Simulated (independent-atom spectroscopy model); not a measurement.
Peak areas are calculated for a homogeneous solid (computed cross sections, dipole angular factors, TPP-2M paths, tabulated binding energies of the elements, no chemical shifts). The TPP-2M gap parameter is set to 0, which shortens the paths if the solid is an insulator. Listed are full shells bound by more than 14 eV, with kinetic energy above 150 eV and area above 1 % of the strongest (a doublet is listed only if both partners pass the cuts on binding and kinetic energy, and then whole if its stronger partner passes 1 %); Auger lines and the 2s levels of N, O and F are left out, and shallow levels are bands in real solids. Conditions: photon energy 1253.6 eV, 90° between source and analyser; density 7.167 g/cm³.

Question: Which composition gives this spectrum?

```
binding energy (eV)  relative intensity
               40.4                18.4
               41.9                12.8
               63.9                 4.6
               64.5                 6.5
               83.1                 2.6
               99.9                66.6
              103.3                24.2
              104.0                52.0
              109.8                 1.4
              127.0                 2.8
              169.4                 7.0
              358.8                51.8
              378.2                33.3
              405.2                20.1
              411.9                13.8
              573.0               100.0
              576.6                20.8
              583.4                67.9
              618.4                10.5
              652.6                 4.9
              680.2                 5.9
              772.0                 3.3
              802.2                 5.5
              820.8                36.6
              870.8                15.6
             1006.0                 9.6
```

In this model the signal per atom, relative to the largest, is 1.00 for the peak at 573.0, 0.805 for the peak at 405.2, 0.888 for the peak at 99.9.

A. Cd₂Hg₃Te₄
B. CdHg₃Te₄
C. CdHgTe₂
D. Cd₂Hg₃Te₈

Answer: B. Assignments: 40.4 Te 4d5/2, 41.9 Te 4d3/2, 63.9 Cd 4p, 64.5 Hg 5p3/2, 83.1 Hg 5p1/2, 99.9 Hg 4f7/2, 103.3 Te 4p, 104.0 Hg 4f5/2, 109.8 Cd 4s, 127.0 Hg 5s, 169.4 Te 4s, 358.8 Hg 4d5/2, 378.2 Hg 4d3/2, 405.2 Cd 3d5/2, 411.9 Cd 3d3/2, 573.0 Te 3d5/2, 576.6 Hg 4p3/2, 583.4 Te 3d3/2, 618.4 Cd 3p3/2, 652.6 Cd 3p1/2, 680.2 Hg 4p1/2, 772.0 Cd 3s, 802.2 Hg 4s, 820.8 Te 3p3/2, 870.8 Te 3p1/2, 1006.0 Te 3s. Intensity over signal per atom gives Te 100.0/1.00 ≈ 100, Cd 20.1/0.805 ≈ 25, Hg 66.6/0.888 ≈ 75, in the ratio 4 : 1 : 3.
